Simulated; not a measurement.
**Elastic constants of LiHg (Pm-3m), step by step**

```xyz
2
Lattice="3.2606 0.0000 0.0000 0.0000 3.2606 0.0000 0.0000 0.0000 3.2606" Properties=species:S:1:pos:R:3 pbc="T T T"
Li    0.0000    0.0000    0.0000
Hg    1.6303    1.6303    1.6303
```

The conventional cell has a = 3.261 Å, b = 3.261 Å, c = 3.261 Å, α = 90.00°, β = 90.00°, γ = 90.00°. Li (atom 1) has 8 Hg at 2.82 Å as nearest neighbours. Hg (atom 2) has 8 Li at 2.82 Å as nearest neighbours.

Unless marked otherwise, the numbers come from PBEsol, all-electron LAPW, scalar-relativistic. k mesh 14×14×14, Fermi-Dirac smearing of 0.100 eV, basis error target 1 meV/atom. The cell was relaxed by PAW under this functional.

The cell is cubic and carries a residual pressure of -0.03 GPa at this level. Each strain component that symmetry leaves independent is applied at ±0.003 and ±0.006, the ions relax wherever a strain frees them, and the stress (tension positive, GPa) is read. Shears are engineering strains, γ = 2ε.

```json
{"strain": "xx", "size": "-0.006", "σxx": "-0.2668", "σyy": "-0.1806", "σzz": "-0.1806", "σyz": "0.0000", "σxz": "0.0000", "σxy": "0.0000"}
{"strain": "xx", "size": "-0.003", "σxx": "-0.1190", "σyy": "-0.0758", "σzz": "-0.0758", "σyz": "0.0000", "σxz": "0.0000", "σxy": "0.0000"}
{"strain": "xx", "size": "+0.003", "σxx": "0.1702", "σyy": "0.1266", "σzz": "0.1266", "σyz": "0.0000", "σxz": "0.0000", "σxy": "0.0000"}
{"strain": "xx", "size": "+0.006", "σxx": "0.3119", "σyy": "0.2243", "σzz": "0.2243", "σyz": "0.0000", "σxz": "0.0000", "σxy": "0.0000"}
{"strain": "yz", "size": "-0.006", "σxx": "0.0244", "σyy": "0.0252", "σzz": "0.0252", "σyz": "-0.1843", "σxz": "0.0000", "σxy": "0.0000"}
{"strain": "yz", "size": "-0.003", "σxx": "0.0261", "σyy": "0.0263", "σzz": "0.0263", "σyz": "-0.0921", "σxz": "0.0000", "σxy": "0.0000"}
{"strain": "yz", "size": "+0.003", "σxx": "0.0261", "σyy": "0.0263", "σzz": "0.0263", "σyz": "0.0921", "σxz": "0.0000", "σxy": "0.0000"}
{"strain": "yz", "size": "+0.006", "σxx": "0.0244", "σyy": "0.0252", "σzz": "0.0252", "σyz": "0.1843", "σxz": "0.0000", "σxy": "0.0000"}
```

The slope is [8(σ(+δ) − σ(−δ)) − (σ(+2δ) − σ(−2δ))]/(12δ), and the program imposes the crystal's symmetry on the matrix.

(1) What are the independent elastic constants?

(2) Do they meet the Born conditions?

(3) What moduli does a random aggregate of grains have?

(4) With the density of 9.941 g/cm³, how fast does sound travel, and what Debye temperature follows?

(5) How far do the constants move if PAW replaces LAPW in the same cell?

(6) What happens at 30 GPa (cell relaxed there)?

## Answers

(1) C11 = 48.2, C12 = 33.7, C44 = 30.7 GPa.

(2) C11 − C12 = 14.5, C11 + 2C12 = 115.7 and C44 = 30.7 GPa must all be positive, so the crystal is elastically stable; that says nothing yet of its phonons.

(3) B = (C11 + 2C12)/3 = 38.6 GPa. G_V = (C11 − C12 + 3C44)/5 = 21.3 and G_R = 5(C11 − C12)C44/(4C44 + 3(C11 − C12)) = 13.4, so G_H = 17.3 GPa. Then E = 9BG/(3B + G) = 45.2 GPa, ν = (3B − 2G)/(6B + 2G) = 0.304 and B/G = 2.22, on the ductile side of Pugh's 1.75 (a rule of thumb).

(4) 

```csv
direction,slow (m/s),middle (m/s),fast (m/s)
[100],1758,1758,2202
[110],853,1758,2685
[111],1231,1231,2828
```

The mean of v⁻³ over directions and branches gives v_m = 1423 m/s and θ_D = (ħ/k_B) v_m (6π²n)^(1/3) = 164 K, n being atoms per volume. Young's modulus spans 20 to 73 GPa over directions, and the universal anisotropy index is 2.98.

(5) 

```
constant  LAPW (GPa)  PAW (GPa)  difference
     C11        48.2       48.1        -0.1
     C12        33.7       33.7         0.0
     C44        30.7       30.7         0.0
```

(6) The volume falls to 0.7214 of its value, and C11 = 218.7, C12 = 147.4, C44 = 79.2 GPa (slopes of the stress), in this structure whether or not another phase takes over.

Caveats: responses of metals move with mesh and smearing; no spin-orbit coupling on heavy atoms; the frozen-core PAW files of the compared runs were fitted under PBE, their cores solved anew for this functional.

Time and hardware: 3 timed runs behind this (PBEsol elastic-constant; inputs of 2 atoms) needed 79 s to 8.1 min of wall time each, on one thread of Arm Neoverse V1. Launch command: `dft run input.yaml --threads 1 --pin off --max-ram 2048MiB --backend cpu --events-out ev --progress --plain --runs-dir out`. The hosts were shared with other jobs. The program was a development build.
